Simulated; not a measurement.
Input and command of a plane-wave DFT calculation:

```yaml
crystal:
  lattice:
    - [3.3539518738, 0.0, 0.0]
    - [-1.6769759369, 2.9046075258, 0.0]
    - [0.0, 0.0, 11.6857901698]
  atoms:
    - { symbol: Hf, position: [0.6666666667, 0.3333333333, 0.8993957667] }
    - { symbol: Hf, position: [0.3333333333, 0.6666666667, 0.3993957667] }
    - { symbol: Hf, position: [0.6666666667, 0.3333333333, 0.6006042333] }
    - { symbol: Hf, position: [0.3333333333, 0.6666666667, 0.1006042333] }
    - { symbol: S, position: [0.0, 0.0, 0.75] }
    - { symbol: S, position: [0.0, 0.0, 0.25] }
basis:
  ecutwfc: 420
kpoints:
  mp_grid: { grid: [12, 12, 4] }
hamiltonian:
  xc: pbe
scf:
  occupations: { method: gaussian, width: 0.1 }
output:
  forces: true
  stress: true
  eigenvalues: true
relax:
  adjacent_minimum: "off"
  f_tol: 0.01
  max_steps: 30
  cell: { stress_tol: 0.1, fix: [volume] }
```

```bash
dft run input.yaml --threads 1 --pin off --max-ram 2560MiB --backend cpu --events-out ev --progress --plain --runs-dir out
```

Processor: Intel(R) Xeon(R) Platinum 8259CL CPU @ 2.50GHz (Skylake/Cascade Lake), 1 thread, on a host shared with other jobs.

**Question.** Estimate time, memory and problem size.

**Answer.** About 110 s on 1 thread of Intel(R) Xeon(R) Platinum 8259CL CPU @ 2.50GHz (Skylake/Cascade Lake), on a shared host, peak memory 0.69 GiB. It solves 70 bands at 57 k points (the mesh reduced by the symmetry that the task leaves, which can be less than the crystal's) with about 2271 plane waves, in 35 SCF iterations over 5 ionic steps.
